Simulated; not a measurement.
## Equation of state of Ba₂N

```cif
data_structure
_symmetry_space_group_name_H-M 'P 1'
_symmetry_Int_Tables_number 1
_cell_length_a 7.7119
_cell_length_b 7.7119
_cell_length_c 7.7119
_cell_angle_alpha 29.991
_cell_angle_beta 29.991
_cell_angle_gamma 29.991
_cell_volume 101.51
loop_
_atom_site_label
_atom_site_type_symbol
_atom_site_fract_x
_atom_site_fract_y
_atom_site_fract_z
_atom_site_occupancy
Ba1 Ba 0.26690 0.26690 0.26690 1
Ba2 Ba 0.73310 0.73310 0.73310 1
N1 N 0.00000 0.00000 0.00000 1
```

The runs use the primitive cell with vectors (1.995, 1.152, 7.360), (-1.995, 1.152, 7.360), (0.000, -2.304, 7.360) Å, to which the k mesh refers.

The cell is COD entry 1535917, as deposited and not checked against the literature; nothing was relaxed.

Spin–orbit coupling is left out, though it moves levels of the heavy atoms by tenths of an eV or more.

All numbers are computed: DFT, LDA, all-electron LAPW, scalar-relativistic; DFT, LDA, PAW with the program's default frozen-core files, scalar-relativistic.

For LAPW: a Γ-centred 9×9×9 k mesh, Fermi–Dirac smearing of 0.02 eV, basis error target 1 meV/atom, no spin polarisation. PAW takes a cutoff of 420 eV at this cell (files made with PBE, cores remade for this functional). The runs share mesh, smearing and spin set-up. Plane-wave (PAW) pressures include the program's estimate of the Pulay term.

The cell above is scaled evenly, with fractional coordinates and shape held.

| V/V(cell) | V (Å³/atom) | P, LAPW (GPa) | P, PAW (GPa) |
| --- | --- | --- | --- |
| 0.9400 | 31.806 | 0.08 | 0.07 |
| 0.9600 | 32.483 | -0.64 | -0.64 |
| 0.9800 | 33.160 | -1.29 | -1.30 |
| 0.9900 | 33.498 | ? | ? |
| 1.0000 | 33.837 | -1.91 | -1.92 |
| 1.0100 | 34.175 | -2.21 | -2.21 |
| 1.0200 | 34.513 | -2.49 | -2.50 |
| 1.0400 | 35.190 | -3.02 | -3.03 |
| 1.0600 | 35.867 | -3.50 | -3.51 |

(1) Fill in the row V/V(cell) = 0.9900.

(2) What do Birch–Murnaghan fits to the pressures give?

Results:

(1) P, LAPW (GPa) = -1.60, P, PAW (GPa) = -1.61.

(2) LAPW: V0 = 31.88 Å³/atom, B0 = 35 GPa, B0′ = 2.4; PAW: V0 = 31.87 Å³/atom, B0 = 35 GPa, B0′ = 2.4.

Time and hardware: 18 timed runs behind this (inputs of 3 atoms) needed 8.4 to 70 s of wall time each (median 36 s), on one thread of Arm Neoverse V2 or Intel Xeon Platinum 8488C (Sapphire Rapids). Launch command: `dft run input.yaml --threads 1 --pin off --max-ram 4096MiB --backend cpu --events-out ev --progress --plain --runs-dir out`. The hosts were shared, so the times are rough. The program was a development build.
